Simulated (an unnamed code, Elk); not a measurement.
## Bi by two all-electron programs

```
CELL_PARAMETERS angstrom
3.48860 -3.13258 0.00000
3.48860 3.13258 0.00000
-1.26023 0.00000 3.11355
ATOMIC_POSITIONS crystal
Bi 0.24694 0.24694 0.14262
Bi 0.75306 0.75306 0.85738
```

Atoms are numbered in the order listed.

The conventional cell has a = 6.977 Å, b = 6.265 Å, c = 3.359 Å, α = 90.00°, β = 112.04°, γ = 90.00°. Bi (atom 1) is surrounded by 6 Bi at 3.21 to 3.45 Å.

Structure from Materials Project entry mp-23157 (possibly hypothetical), not relaxed further.

Spin–orbit coupling is left out, though it moves levels of the heavy atoms by tenths of an eV or more.

Levels of theory: DFT, PBE, all-electron LAPW, scalar-relativistic (unnamed code); DFT, PBE, all-electron APW+lo, Dirac cores, scalar-relativistic bands (Elk 11.2.3 with local patches).

For LAPW: a Γ-centred 9×9×13 k mesh, Fermi–Dirac smearing of 0.05 eV, basis error target 0.25 meV/atom, no spin polarisation. Elk uses a Γ-centred 7×7×9 k mesh, Fermi–Dirac smearing of 0.0816 eV, R·Kmax = 8 on the mean sphere radius, lmax = 10.

Levels are in eV from the Fermi level of each run, named by the unnamed code's filling and matched by band index.

(1) Give the gap or its absence and band levels at some symmetry points as each program finds them.

(2) How closely do the listed levels (all under 8 eV) agree, and where least?

## Answers

(1) Gap: none: bands cross the Fermi level, a metal.
```tsv
quantity	unnamed code	Elk	difference
third level below zero at Y2 (-0.500, -0.500, 0.000)	-10.955	-10.925	+0.030
highest filled level at Y2 (-0.500, -0.500, 0.000)	-4.880	-4.839	+0.041
lowest empty level at Y2 (-0.500, -0.500, 0.000)	3.166	3.221	+0.055
third empty level at Y2 (-0.500, -0.500, 0.000)	5.203	5.264	+0.061
third level below zero at Γ (0.000, 0.000, 0.000)	-9.129	-9.097	+0.032
highest filled level at Γ (0.000, 0.000, 0.000)	-2.762	-2.723	+0.039
lowest empty level at Γ (0.000, 0.000, 0.000)	2.802	2.853	+0.051
third empty level at Γ (0.000, 0.000, 0.000)	3.757	3.817	+0.060
third level below zero at M2 (-0.500, -0.500, 0.500)	-2.805	-2.764	+0.041
highest filled level at M2 (-0.500, -0.500, 0.500)	-0.420	-0.376	+0.044
lowest empty level at M2 (-0.500, -0.500, 0.500)	1.167	1.217	+0.050
third empty level at M2 (-0.500, -0.500, 0.500)	6.150	6.229	+0.079
```

(2) On average within 49 meV; the largest difference is 79 meV, for the third empty level at M2 (-0.500, -0.500, 0.500). Mesh, smearing or basis can differ between the runs, so the differences give a measure of numerical error and don't rank the programs.

Wall times with 2 atoms in the input: unnamed code, 69 s, on one thread (processor not recorded). The unnamed code was a development build.
